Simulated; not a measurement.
Si(OCH3)4 on a (001) slab of WS₂ (R3m (No. 160)), 3 planes, outer planes S (top) and S (bottom), 1 a cell of 77.7 Å², relaxed and still whole (its atoms last):

```xyz
48
Lattice="9.4716 0.0000 0.0000 -4.7358 8.2027 0.0000 0.0000 0.0000 26.8798" Properties=species:S:1:pos:R:3 pbc="T T T"
S     3.1572    1.8228    8.0000
S     1.5786    4.5570    8.0000
S     0.0000    7.2912    8.0000
S     6.3144    1.8228    8.0000
S     4.7358    4.5570    8.0000
S     3.1572    7.2912    8.0000
S     0.0000    1.8228    8.0000
S    -1.5786    4.5570    8.0000
S    -3.1572    7.2912    8.0000
W     1.5783    0.9115    9.5769
W     0.0003    3.6450    9.5753
W    -1.5782    6.3797    9.5784
W     4.7357    0.9114    9.5775
W     3.1559    3.6461    9.5785
W     1.5786    6.3791    9.5778
W     7.8925    0.9108    9.5760
W     6.3156    3.6448    9.5753
W     4.7359    6.3805    9.5768
S     3.1562    1.8228   11.1564
S     1.5732    4.5561   11.1523
S     0.0018    7.2916   11.1546
S     6.3150    1.8231   11.1551
S     4.7403    4.5576   11.1505
S     3.1574    7.2912   11.1555
S    -0.0021    1.8237   11.1477
S    -1.5765    4.5529   11.1508
S    -3.1579    7.2919   11.1556
C     0.5802    1.5483   14.5695
O     0.3097    2.9029   14.2074
Si    0.7448    4.1719   15.1515
O     0.1654    5.5339   14.4442
C    -1.2254    5.8547   14.4211
O     0.1193    3.9009   16.6429
C     0.4526    4.6890   17.7840
O     2.3632    4.3381   15.3370
C     3.2874    4.5508   14.2768
H     0.3351    1.3583   15.6254
H     1.6397    1.3003   14.3940
H    -0.0396    0.8991   13.9363
H    -1.3706    6.6825   13.7149
H    -1.5695    6.1721   15.4169
H    -1.8348    5.0019   14.0875
H     1.5344    4.6625   17.9818
H     0.1443    5.7383   17.6503
H    -0.0812    4.2731   18.6479
H     3.2556    3.7260   13.5477
H     3.0813    5.4938   13.7481
H     4.2965    4.5977   14.7058
```

Theory: DFT PBE+D3(BJ), scalar-relativistic, plane waves, PAW. Plane waves to 420 eV, a k mesh through Γ of 2×2×1 on the computed 48-atom cell and Gaussian smearing (0.05 eV); no spin polarisation. A dipole correction removes the field between periodic images along c.

It binds with 0.63 eV a molecule against the clean slab and the free molecule (no zero-point or thermal terms); its shortest contact is H–S 2.94 Å. Take first-order desorption with no barrier to adsorption, no reaction on the face and an assumed prefactor of 10^13 s⁻¹.

Q: How long does a molecule stay at 300 K?

A: τ = ν⁻¹·exp(E/k_BT) with k_BT = 0.0259 eV: E/k_BT = 24.4, so τ ≈ 4×10^-3 s. At about one hit a site a second (10⁻⁶ mbar) the coverage is near τ × 1 s⁻¹, so a layer needs roughly 3×10^-4 mbar.

Q: Where does its peak lie in a desorption experiment heated at 1 K/s?

A: The peak obeys E/(k_B·T_p²) = (ν/β)·exp(−E/k_BT_p). Solving gives T_p ≈ 229 K (E/k_BT_p = 31.9). An error of 0.1 eV in E moves it by about 36 K, and larger molecules have larger prefactors, which lowers it.

Q: Is this physisorption or chemisorption?

A: The tightest contact, Si–S 4.10 Å, is 1.90 times the sum of covalent radii, and deformation and lateral interaction add up to +0.01 eV; about 0.01 e cross the plane between them. This is physisorption.

The molecule may also break up before it leaves, which wasn't tried.

The reference crystal is a form of WS2, which isn't its usual structure.

Wall times, where recorded: PBE+D3(BJ) single point (3 runs, 21 to 48 atoms), 6.2 to 25 s each on 4 threads; PBE+D3(BJ) cell relaxation (3 atoms), 29 s on one thread; PBE+D3(BJ) relaxation (4 runs, 21 to 48 atoms), 29 s to 16 min each on 4 threads. They ran on various AMD EPYC, Arm Neoverse and Intel Xeon processors. Launch command of the longest: `dft run input.yaml --threads 4 --pin off --max-ram 10240MiB --backend cpu --events-out ev --progress --plain --runs-dir out`. This isn't a like-for-like benchmark. The hosts were shared, and the program was a development build.
